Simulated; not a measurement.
ZrOs: enthalpy under pressure, worked through

Computed with DFT PBEsol, scalar-relativistic, plane waves, PAW. (420 eV cutoff, 14×14×14 k-mesh, Gaussian smearing of 0.10 eV, no spin polarisation)

Starting point, cell and atoms relaxed:

```yaml
crystal:
  lattice:
    - [3.24729, 0.00000, 0.00000]
    - [0.00000, 3.24729, 0.00000]
    - [0.00000, 0.00000, 3.24729]
  atoms:
    - { symbol: Zr, position: [0.50000, 0.50000, 0.50000] }
    - { symbol: Os, position: [0.00000, 0.00000, 0.00000] }
```

Cell and atoms were relaxed at each target pressure within the start's symmetry (Pm-3m), at zero temperature; other phases can be more stable under pressure. H = E + PV with P the target; E is the free energy at the smearing used, whose derivative the pressure is, per atom and counted from zero pressure.

Spin–orbit coupling is left out, which can shift energies with elements as heavy as these.

```
P (GPa) V (Å³/atom) E − E0 (meV) H − H0 (meV)
      0       17.121           0.0           0.0
      3       16.903           2.0         318.5
      8       16.566          13.5         840.7
     15       16.144          43.6        1555.1
     30       15.382         149.3        3029.4
     60       14.250         460.7        5797.3
```

Question: Thermodynamics gives dH/dP = V along a relaxed path. Integrate V over P by the trapezoid rule and compare with the computed enthalpies.

Answer: With 1 eV/Å³ = 160.22 GPa, each step adds the mean volume times ΔP / 160.22:
```
P (GPa)  ∫V dP (meV) H − H0 (meV) difference (meV)
      3        318.5         318.5               0.0
      8        840.8         840.7               0.1
     15       1555.4        1555.1               0.3
     30       3031.1        3029.4               1.7
     60       5805.3        5797.3               8.0
```

V(P) curves upward, so the trapezoid rule runs high; integrating a smooth curve through the same points (P as a polynomial of degree 4 in ln V) puts that excess at about 8.1 meV at 60 GPa, against the 8.0 meV found.

Question: At 60 GPa, how much of the enthalpy change is stored energy and how much is the PV term?

Answer: E rises by 461 meV/atom and PV is 60 × 14.250 / 160.22 = 5337 meV/atom, so PV makes 92 % of ΔH. So between rival structures at high pressure a small difference in volume can outweigh the difference in energy: 1 % of this volume is worth 53.4 meV/atom at this pressure.

Question: What bulk modulus do the lowest pressures give?

Answer: From the pressures that the runs reached, -3.00 GPa (17.355 Å³) and 2.99 GPa (16.903 Å³), B = −ΔP/Δln V = 5.99 / 0.0264 = 227 GPa, a mean over that range.

Cost: 7 of the runs behind this (inputs of 2 atoms) took 14 to 23 s of wall time each (median 16 s), on one thread of Arm Neoverse V1 or Arm Neoverse V2. Of these: PBEsol cell relaxation, 22 s. Launch command: `dft run input.yaml --threads 1 --pin off --max-ram 2560MiB --backend cpu --events-out ev --progress --plain --runs-dir out`. The hosts were shared, so the times are rough. The program was a development build.
